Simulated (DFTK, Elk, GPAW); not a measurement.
## Equation of state of Si under LDA

```
Si
1.0
     0.00000    2.72185    2.72185
     2.72185    0.00000    2.72185
     2.72185    2.72185    0.00000
Si
2
Direct
  0.50000 0.50000 0.50000
  0.75000 0.75000 0.75000
```

The cell was scaled at fixed shape and fractions and run with Elk, all-electron APW+lo, large basis; LDA, k mesh 8 × 8 × 8 on the cell of 2 atoms, fermi-dirac occupations of 0.05 eV, no spin polarisation, no spin-orbit coupling. Energies are those that the program minimises, any entropy of the smearing included.

| V (Å³/atom) | energy over the lowest row (meV/atom) |
| --- | --- |
| 18.9549 | 9.14 |
| 19.3582 | 1.84 |
| 19.7615 | 0.00 |
| 20.1648 | 3.06 |
| 20.5681 | 10.52 |
| 20.9714 | ? |
| 21.3746 | 36.86 |

Task: Fit the third-order Birch-Murnaghan form, give V0, B0 and B′, and predict the energy left open.

Result: With y = (V0/V)^(2/3), E = E0 + (9 V0 B0/16) [(y - 1)³ B′ + (y - 1)² (6 - 4y)]. Least squares through the rows shown give V0 = 19.7043 Å³/atom, E0 = -0.05 meV, B0 = 96.48 GPa (1 eV/Å³ = 160.218 GPa) and B′ = 4.31, with a largest miss of 0.00 meV. At V = 20.9714 the form with these constants gives 21.92 meV; the run gave 21.92 meV an atom. Other set-ups at this level, from all their volumes (Å³/atom, GPa): DFTK, PseudoDojo SR LDA 0.4.1 stringent (LDA): V0 19.621, B0 96.31; GPAW, PAW data sets generated for this functional: V0 19.755, B0 96.73; GPAW, the program's PAW data sets (release 1.2.1) made for this functional: V0 19.755, B0 96.73; GPAW, HGH pseudopotentials: V0 19.467, B0 96.56. Measured volume: 20.02 Å³/atom at 293.15 K (arxiv:1010.2317), so the fit lies -1.6 % from it. The runs are for a static lattice.

Wall time of the runs with 2 atoms in the input: LDA equation of state in GPAW (3 runs), 58 to 97 s each on one thread. They ran on various Arm Neoverse and Intel Xeon processors. Each time covers all that its run computed. The hosts were shared, so the times are rough.
